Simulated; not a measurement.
NaPt (P-6m2); total moment held at 0.35 μB.

```yaml
crystal:
  lattice:
    - [2.85097, 0.00000, 0.00000]
    - [-1.42548, 2.46901, 0.00000]
    - [0.00000, 0.00000, 4.88983]
  atoms:
    - { symbol: Na, position: [0.66667, 0.33333, 0.50000] }
    - { symbol: Pt, position: [0.33333, 0.66667, 0.00000] }
```

Geometry: a structure from the Materials Project; nothing is relaxed.

Settings: PBE, 15×15×8 k mesh, Fermi–Dirac smearing of 0.08 eV. PAW means the program on its default frozen-core files. Site moments are integrated in spheres about the atoms. Start moments (μB): Pt2 0.35.

Iteration by iteration:

```csv
iteration,Harris–Foulkes energy less the last (meV),density residual (eV),M (μB),∫|m| (μB)
1,-4569.717,2.6e+01,0.3500,0.3501
2,-1309.556,6.6e+00,0.3500,0.3500
3,-159.211,5.2e-01,0.3500,0.3500
4,1.575,1.4e-02,0.3500,0.3503
5,-0.114,4.3e-03,0.3500,0.3502
6,0.008,1.5e-04,0.3500,0.3502
7,-0.008,1.2e-05,0.3500,0.3502
8,0.000,2.3e-06,0.3500,0.3502
9,0.000,6.6e-08,0.3500,0.3502
10,0.000,3.7e-09,0.3500,0.3502
```

Site moments (μB): Na1 0.02, Pt2 0.28. Cell moment 0.35 μB.

The runs typed with the search for lower states off end where their start leads. Spin–orbit coupling is left out although heavy atoms are present. The magnetic state is the one that this cell and start allow. It needn't be the compound's measured order, which may need a larger cell or be absent.

Time and hardware: the run behind this (2 atoms in its input) took 19 s of wall time on one thread of Arm Neoverse V1, with a peak memory of 0.42 GiB. Command: `dft run input.yaml --threads 1 --pin off --max-ram 3072MiB --backend cpu --events-out ev --progress --plain --runs-dir out`. The host was shared, and the program was a development build.
